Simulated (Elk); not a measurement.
Crystal: CaF2 (Fluorite).

```xyz
3
Lattice="0.0000 2.7310 2.7310 2.7310 0.0000 2.7310 2.7310 2.7310 0.0000" Properties=species:S:1:pos:R:3 pbc="T T T"
Ca    0.0000    0.0000    0.0000
F     4.0965    4.0965    4.0965
F     1.3655    1.3655    1.3655
```

Base run:

* Program: Elk 11.2.3 (patched build)
* Functional: LDA
* Potentials or basis: APW+lo
* rgkmax: 8
* k mesh: 8 × 8 × 8
* Occupations: fermi-dirac, width 0.05 eV
* Spin: no spin polarisation

Its results: band gap on the k mesh 6.91 eV, indirect (least direct gap 7.17 eV).

The run is repeated on the same cell with these changes: functional from LDA to PBEsol. What comes out?

Band gap on the k mesh 7.11 eV, indirect (least direct gap 7.37 eV).

Timing: of two timed runs behind this (inputs of 3 atoms), the shorter took 6 s of wall time and the longer 6.3 s, on 8 threads of Arm Neoverse V2. The hosts were shared, so the times are rough.
